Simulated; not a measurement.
# LiTiTe2 (P-3m1): reference runs

Reference runs on LiTiTe2: the cell as given and a disturbed copy.

Program: an electronic-structure code. These are calculated values, not measurements. Logs are shortened: lines on timing, memory, paths and dates and some standing lists are left out, and cuts for length are marked.

## 1. The structure

It takes space group P-3m1 (No. 164, trigonal). Conventional cell: a = 4.002 Å, b = 4.002 Å, c = 6.879 Å, α = 90.00°, β = 90.00°, γ = 120.00°. Te (site symmetry 3m) is surrounded by 3 Ti at 2.83 Å and 3 Li at 2.93 Å. Ti (site symmetry -3m) has 6 Te at 2.83 Å as nearest neighbours. Li (site symmetry -3m) has 6 Te at 2.93 Å as nearest neighbours.

The cell comes from a database or a generator and needn't be the stable form of this composition.

## 2. Single point, PBE

The input, input.yaml:

```yaml
crystal:
  lattice:
    - [4.0021455302, 0.0, 0.0]
    - [-2.0010727651, 3.4659596988, 0.0]
    - [0.0, 0.0, 6.87854798]
  atoms:
    - { symbol: Te, position: [0.6666666667, 0.3333333333, 0.76136365] }
    - { symbol: Te, position: [0.3333333333, 0.6666666667, 0.23863635] }
    - { symbol: Ti, position: [0.0, 0.0, 0.0] }
    - { symbol: Li, position: [0.0, 0.0, 0.5] }
hamiltonian:
  xc: pbe
  pseudopotentials: { kind: paw }
kpoints:
  mp_grid: { grid: [8, 8, 4] }
scf:
  occupations: { method: fermi_dirac, width: 0.05 }
output:
  forces: true
  stress: true
  eigenvalues: true
```

Potentials or basis: built-in PAW.

On the command line:

```bash
$ dft run input.yaml --threads 2 --pin off --max-ram 5120MiB --backend cpu --events-out ev --progress --plain --runs-dir out
```

What it wrote:

```text
Warning: RAYON_NUM_THREADS=2 ignored (pool sized by the plan → 2); use --threads N
Engine: dft, aarch64-unknown-linux-gnu
Pseudopotentials: kind: paw
Pseudopotential: Te, paw, valence charge 16, recommended cutoff 420 eV (normal), Te.paw
Pseudopotential: Ti, paw, valence charge 12, recommended cutoff 420 eV (normal), Ti.paw
Pseudopotential: Li, paw, valence charge 3, recommended cutoff 420 eV (normal), Li.paw
Functional definition: PBE
  parameter kappa = 0.804
  parameter beta = 0.06672455060314922
  exchange = pbe_x(kappa = kappa, mu = beta*pi^2/3)
  correlation = pbe_c(beta = beta)
Crystal: 4 atoms, lattice volume = 95.414 Å³
Basis set: ecut = 420 eV, 1883 PW (Γ), exchange–correlation on 54×54×96 points (8 copies of the dense FFT grid, shifted against one another)
Bands: 29, of which v1, the nominal top of the filled ones, is band 24 counted from 1 (23 counted from 0)
Symmetry: 12 space group operations
Space group: P-3m1 (ITA 164), of the structure as read, at distance tolerance 4.6e-5 Å
k-points: 35 of 256
Non-local potential: Te, projectors of the file, l = 0: 2, l = 1: 2, l = 2: 2, l = 3: 2
Non-local potential: Ti, projectors of the file, l = 0: 3, l = 1: 2, l = 2: 3, l = 3: 1
Non-local potential: Li, projectors of the file, l = 0: 3, l = 1: 2, l = 2: 1
PAW form: soft (Blöchl's): semilocal exchange-correlation on the pseudo side does not see the compensation charge
PAW one-centre angular grid: Te, 590 points (default); XC on 64 Gauss nodes
PAW one-centre angular grid: Ti, 590 points (default); XC on 64 Gauss nodes
PAW one-centre angular grid: Li, 110 points (default); XC on 64 Gauss nodes
Initial density: superposition of atomic densities (neutral atoms: chi_scale 0, normalization atom), corrected by the library's trained network
Initial wavefunctions: pseudopotential atomic-orbital guess
Functional: x = pbe(κ = 0.804, μ = 0.2195149727645171), c = pbe(β = 0.06672455060314922)
SCF iter   1: F=—  HF=-16667.560425 eV  |F-HF|=—  |Δ(HF+E_count)|=         —  Δρ=1.68e-3  dr2=1.46e-3  ethr=1.77e-3  ⟨swp⟩=6.3  Hψ=4526  notcnv=0
preconditioner: auto → Kerker (q_TF=auto, 2.425 Å⁻¹)  [metal: Δε(μ)=0.011 eV  Ē_g=6.510 eV  σ=0.050 eV  W_gap=0.05  n_scr=22 (ndim 8)  ℏωp=15.7 eV  f_vac=0.001  D(μ)=3.93/eV (n_scr^D=34)]
SCF iter   2: F=—  HF=-16667.559967 eV  |F-HF|=—  |Δ(HF+E_count)|=   4.58e-4  Δρ=9.18e-4  dr2=3.96e-4  ethr=3.10e-6  ⟨swp⟩=2.0  Hψ=2104  notcnv=0
SCF iter   3: F=—  HF=-16667.560231 eV  |F-HF|=—  |Δ(HF+E_count)|=   2.64e-4  Δρ=4.05e-4  dr2=7.98e-5  ethr=8.43e-7  ⟨swp⟩=3.0  Hψ=1875  notcnv=0
SCF iter   4: F=—  HF=-16667.560312 eV  |F-HF|=—  |Δ(HF+E_count)|=   8.11e-5  Δρ=9.65e-5  dr2=7.86e-6  ethr=1.70e-7  ⟨swp⟩=2.0  Hψ=1320  notcnv=0
SCF iter   5: F=—  HF=-16667.560314 eV  |F-HF|=—  |Δ(HF+E_count)|=   2.64e-6  Δρ=2.35e-5  dr2=6.33e-7  ethr=1.67e-8  ⟨swp⟩=2.0  Hψ=1772  notcnv=0
SCF iter   6: F=-16667.560315 eV  HF=-16667.560315 eV  |F-HF|=2.88e-8  |Δ(HF+E_count)|=   1.87e-7  Δρ=8.10e-6  dr2=4.90e-8  ethr=2.13e-10  ⟨swp⟩=6.5  Hψ=4048  notcnv=0
SCF 1 converged in 6 iterations: F = -16667.560315 eV  dr2 = 4.90e-8
SCF converged after 6 iterations
Free energy (F): -16667.560315 eV
Harris-Foulkes:  -16667.560315 eV  (|F-HF|=2.88e-8)
Internal energy: -16667.529615 eV  (E = F + TS)
E sigma→0 (E₀):  -16667.544965 eV
Entropy (-TS):   -0.030700 eV (-7.675 meV/atom)
Fermi energy:    9.460227 eV
--- Per-component energies (eV) ---
  E_band       = -788.248846
  E_kinetic    = 654.320212
  E_local      = -3849.127364  (includes V_loc(G=0)·N_el)
  E_nonlocal   = -643.873315
  E_hartree    = 2170.280655
  E_xc         = -357.026832
  E_vxc        = -344.532476  (∫ρ·V_xc dr)
  E_paw        = -10394.638863  (= ΣΔE_a)
  E_vpaw       = -945.608849  (= ΣTr[D̂ρ^β])
  E_aug_tail   = -0.000165  (compensation charges beyond the density's cutoff)
  E_ewald      = -4247.463942
  E_smearing   = -0.030700  (= −TS)
  E_closure    = 0.000000  (closes the sum)
  Σ components = -16667.560315   (vs F -16667.560315, Δ=0.00e0)
--- Forces (eV/Å), atoms counted from 1 ---
  atom   1  Te    -0.00000000     0.00000000    -0.03693463
  atom   2  Te     0.00000000    -0.00000000     0.03693463
  atom   3  Ti     0.00000000     0.00000000     0.00000000
  atom   4  Li     0.00000000     0.00000000     0.00000000
  max |Σ_I F_I| component: 6.94e-18 eV/Å
--- Stress (GPa, compression-positive) ---
       -1.337627       0.000000      -0.000000
        0.000000      -1.337627      -0.000000
       -0.000000      -0.000000       0.050656
  P = ⅓ Tr σ = -0.8749 GPa (-8.749 kbar)
--- Band table (eV; the first three rows and the last of 35) ---
  k-point 0: bands = ["-48.3436", "-37.4440", "-27.3737", "-27.3737", "-27.3689", "-27.3689", "-27.3610", "-27.3610", "-27.3591", "-27.3591", "-27.3500", "-27.3492", "-24.6296", "-24.6296", "-24.5103", "-2.9969", "-1.8629", "4.0790", "7.0867", "7.0867", "8.6616", "9.1362", "9.1362", "9.4749", "9.4749", "9.5412", "11.6684", "11.6684", "12.9718"]
  k-point 1: bands = ["-48.3436", "-37.4440", "-27.3739", "-27.3739", "-27.3687", "-27.3687", "-27.3610", "-27.3610", "-27.3591", "-27.3591", "-27.3499", "-27.3494", "-24.6296", "-24.6296", "-24.5103", "-2.9003", "-2.0267", "4.5378", "7.1026", "7.1026", "7.5861", "9.0873", "9.0873", "9.4664", "9.4664", "9.8469", "11.7488", "11.7488", "13.1067"]
  k-point 2: bands = ["-48.3436", "-37.4440", "-27.3741", "-27.3741", "-27.3685", "-27.3685", "-27.3609", "-27.3609", "-27.3591", "-27.3591", "-27.3497", "-27.3496", "-24.6296", "-24.6296", "-24.5103", "-2.7548", "-2.2358", "5.3566", "6.4216", "7.1189", "7.1189", "9.0424", "9.0424", "9.4537", "9.4537", "9.9300", "11.8355", "11.8355", "13.5205"]
  k-point 34: bands = ["-48.3424", "-37.4435", "-27.3726", "-27.3707", "-27.3689", "-27.3675", "-27.3606", "-27.3602", "-27.3598", "-27.3585", "-27.3469", "-27.3467", "-24.6511", "-24.6433", "-24.4994", "-1.5176", "-1.4932", "4.6361", "4.9809", "5.5252", "6.0250", "7.0602", "7.1896", "9.6322", "10.0264", "10.0296", "11.1755", "11.7644", "13.2712"]
```

Run time: 2.9 s. Hardware: 2 threads of Arm Neoverse V2, shared host; peak memory 0.41 GiB.

What came out:

```
Free energy            : -16667.5603 eV
Pressure               : -0.9 GPa
Largest force          : 0.037 eV/Å
Band gap on the k mesh : none (metal or under the smearing width)
```

Forces on the atoms (eV/Å):
```
Te   0.000  0.000 -0.037
Te   0.000  0.000  0.037
Ti   0.000  0.000  0.000
Li   0.000  0.000  0.000
```

Stress tensor (GPa, compression positive):
```
-1.34  0.00  0.00
 0.00 -1.34  0.00
 0.00  0.00  0.05
```

Levels at points of the mesh, in eV from the Fermi level:
```tsv
k point	band 21	band 22	band 23	band 24	band 25	band 26
(0.00, 0.00, 0.00)	-0.80	-0.32	-0.32	0.01	0.01	0.08
(0.00, 0.00, -0.50)	-2.34	-0.42	-0.42	-0.01	-0.01	0.47
(0.00, -0.50, 0.00)	-2.92	-2.36	-2.15	-0.33	0.59	0.82
(0.00, -0.50, -0.50)	-2.63	-1.99	-1.74	-0.58	0.58	0.80
```

Spin-orbit coupling is left out, which matters for the levels of Te.

## 3. Single point, PBE (atoms moved at random, drawn with an rms of 0.05 Å)

The input, input.yaml:

```yaml
crystal:
  lattice:
    - [4.0021455302, 0.0, 0.0]
    - [-2.0010727651, 3.4659596988, 0.0]
    - [0.0, 0.0, 6.87854798]
  atoms:
    - { symbol: Te, position: [0.672237, 0.341506, 0.745506] }
    - { symbol: Te, position: [0.335234, 0.664015, 0.235889] }
    - { symbol: Ti, position: [-0.003486, 0.000311, -0.006817] }
    - { symbol: Li, position: [-0.006811, 0.00035, 0.495886] }
hamiltonian:
  xc: pbe
  pseudopotentials: { kind: paw }
kpoints:
  mp_grid: { grid: [8, 8, 4] }
scf:
  occupations: { method: fermi_dirac, width: 0.05 }
output:
  forces: true
  stress: true
  eigenvalues: true
```

Potentials or basis: built-in PAW.

On the command line:

```bash
$ dft run input.yaml --threads 2 --pin off --max-ram 5120MiB --backend cpu --events-out ev --progress --plain --runs-dir out
```

Run time: 12 s. Hardware: 2 threads of Arm Neoverse V2, shared host; peak memory 0.54 GiB.

It converged, with:

- Free energy: -16667.5413 eV
- Pressure: -1.7 GPa
- Largest force: 0.430 eV/Å
- Band gap on the k mesh: none (metal or under the smearing width)

Forces in eV/Å, atoms in the order of the input:
```
Te  -0.049 -0.104  0.415
Te  -0.082  0.060 -0.245
Ti   0.086  0.029 -0.125
Li   0.045  0.015 -0.046
```

Stress tensor (GPa, compression positive):
```
-2.02  0.03 -0.08
 0.03 -1.74  0.25
-0.08  0.25 -1.26
```

Levels at points of the mesh, in eV from the Fermi level:
```
              k point  band 19  band 20  band 21  band 22  band 23  band 24  band 25  band 26  band 27  band 28
   (0.00, 0.00, 0.00)    -2.26    -2.24    -0.78    -0.34    -0.28     0.03     0.05     0.05     2.06     2.10
  (0.00, 0.00, -0.50)    -3.11    -2.22    -2.19    -0.43    -0.41     0.01     0.03     0.42     2.26     2.27
  (0.00, -0.50, 0.00)    -4.22    -3.48    -2.84    -2.26    -2.11    -0.35     0.60     0.84     1.66     2.28
 (0.00, -0.50, -0.50)    -4.73    -3.03    -2.57    -1.99    -1.64    -0.58     0.60     0.82     1.59     2.26
  (-0.50, 0.00, 0.00)    -4.24    -3.42    -2.90    -2.29    -2.12    -0.35     0.61     0.85     1.64     2.30
 (-0.50, 0.00, -0.50)    -4.74    -3.01    -2.59    -1.95    -1.64    -0.58     0.60     0.83     1.59     2.27
 (-0.50, -0.50, 0.00)    -4.24    -3.41    -2.92    -2.30    -2.11    -0.35     0.61     0.85     1.64     2.31
(-0.50, -0.50, -0.50)    -4.75    -3.00    -2.60    -1.94    -1.64    -0.58     0.60     0.83     1.59     2.28
```

The run has no spin-orbit coupling, so splittings on Te are missing.
